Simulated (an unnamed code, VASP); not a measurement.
**One calculation of V4O, two programs**

```
CELL_PARAMETERS angstrom
2.99718 0.00000 0.00000
0.00000 2.99718 0.00000
0.00000 0.00000 21.33338
ATOMIC_POSITIONS crystal
V 0.50000 0.50000 0.18750
V 0.00000 0.00000 0.25775
V 0.50000 0.50000 0.32672
V 0.00000 0.00000 0.39063
O 0.37500 0.37500 0.54297
```

Alike in both runs: task single point; functional PBE; k mesh 9 × 9 × 1; occupations gaussian, width 0.1 eV; no spin polarisation.

|  | VASP | unnamed code |
| --- | --- | --- |
| version | VASP 6.6.1 | unnamed code |
| potentials or method | VASP PAW PBE potentials, release 64 (V_sv, O) | scalar-relativistic, plane waves, PAW |
| plane-wave cutoff (eV) | 520 | 420 |
| valence electrons in the cell | 58 | 58 |

The unnamed code gave:

```
gap on the k mesh at the Fermi level (eV)  : none
rms of the force components (eV/Å)         : 0.457
work function, face that differs most (eV) : 9.37
```

Task: Which values does VASP return?

Result: gap on the k mesh at the Fermi level (eV): none; rms of the force components (eV/Å): 0.459; work function, face that differs most (eV): 9.36.

Atom by atom the forces differ by 0.007 eV/Å (rms over components). A gap of «none» marks a metal or a gap that the smearing closes. The unnamed code warned: «vacuum_density_over_bound».

Caveats: the run has no spin polarisation; semilocal functionals often make such compounds metallic where correlation or magnetic order opens a gap, which also shifts bond lengths.

Run times:

|  | VASP | unnamed code |
| --- | --- | --- |
| wall time | not given | 12 s |
| run on | 1 core | 1 thread |
| processor | Intel Xeon Platinum 8488C (Sapphire Rapids) | Intel Xeon Platinum 8375C (Ice Lake) |
| launch command | `mpirun -np 1 vasp_std > vasp.out` | `dft run input.yaml --threads 1 --pin off --max-ram 3072MiB --backend cpu --events-out ev --progress --plain --runs-dir out` |

Each time is that of a single run on a shared host, so it is rough. A time includes anything else that the run computed. The unnamed code was a development build.
